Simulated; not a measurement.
**RbLuS₂O₈: field gradients at two levels of theory**

Cell: a Materials Project structure (computed, not necessarily an observed phase), atoms as given.

```cif
data_RbLuS2O8
_symmetry_space_group_name_H-M 'P2/c'
_symmetry_Int_Tables_number 13
_cell_length_a 8.9052
_cell_length_b 5.1168
_cell_length_c 7.7148
_cell_angle_alpha 90.000
_cell_angle_beta 95.279
_cell_angle_gamma 90.000
loop_
_atom_site_label
_atom_site_type_symbol
_atom_site_symmetry_multiplicity
_atom_site_Wyckoff_symbol
_atom_site_fract_x
_atom_site_fract_y
_atom_site_fract_z
Rb Rb 2 f 0.5000 0.1886 0.7500
Lu Lu 2 e 0.0000 0.8954 0.2500
S S 4 g 0.7890 0.3210 0.3449
O9 O 4 g 0.1703 0.4070 0.7007
O10 O 4 g 0.6463 0.6828 0.9227
O11 O 4 g 0.0809 0.2041 0.0379
O14 O 4 g 0.2142 0.1486 0.3124
```

One atom of each set is listed.

First run. The numbers come from a DFT calculation (PBE, plane waves and PAW, scalar-relativistic, 420 eV cutoff, Γ-centred 3×5×3 k-points, Fermi–Dirac smearing 0.02 eV).

| site | V_zz (10²¹ V/m²) | η |
| --- | --- | --- |
| Rb | 2.51 | 0.53 |
| Lu | 7.88 | 0.96 |
| S | -2.63 | 0.90 |
| O9 | 13.96 | 0.07 |
| O10 | 12.66 | 0.11 |
| O11 | 13.50 | 0.27 |
| O14 | 12.93 | 0.16 |

Second run. The same atoms and settings, except that the functional is r2SCAN and the cutoff is 500 eV.

(1) What does the second run give?

Results:

(1) 

| site | V_zz | η | change of V_zz |
| --- | --- | --- | --- |
| Rb | 2.59 | 0.52 | +0.08 |
| Lu | 8.03 | 0.97 | +0.15 |
| S | -2.82 | 0.88 | -0.19 |
| O9 | 14.36 | 0.06 | +0.40 |
| O10 | 13.12 | 0.11 | +0.46 |
| O11 | 13.94 | 0.25 | +0.44 |
| O14 | 13.43 | 0.15 | +0.50 |

The largest change of V_zz is on O14, from 12.93 to 13.43. In per cent, |V_zz| changes by +3 on Rb, +2 on Lu, +7 on S, +3 to +4 on O (all sites that start above 0.5).

Without spin–orbit coupling the gradients at and beside Lu can be off by some per cent, at some sites by more.
For the first run: The largest force is 0.3 eV/Å, so the atoms aren't at the calculated equilibrium and relaxing them would move these values.
For the second run: The largest force is 0.5 eV/Å, so the atoms aren't at the calculated equilibrium and relaxing them would move these values.

Cost: of two timed runs behind this (inputs of 24 atoms), the shorter needed 78 s of wall time and the longer 2.3 min, on one thread of Arm Neoverse V2. Launch command: `dft run input.yaml --threads 1 --pin off --max-ram 2560MiB --backend cpu --events-out ev --progress --plain --runs-dir out`. The hosts were shared, so the times are rough. The program was a development build.
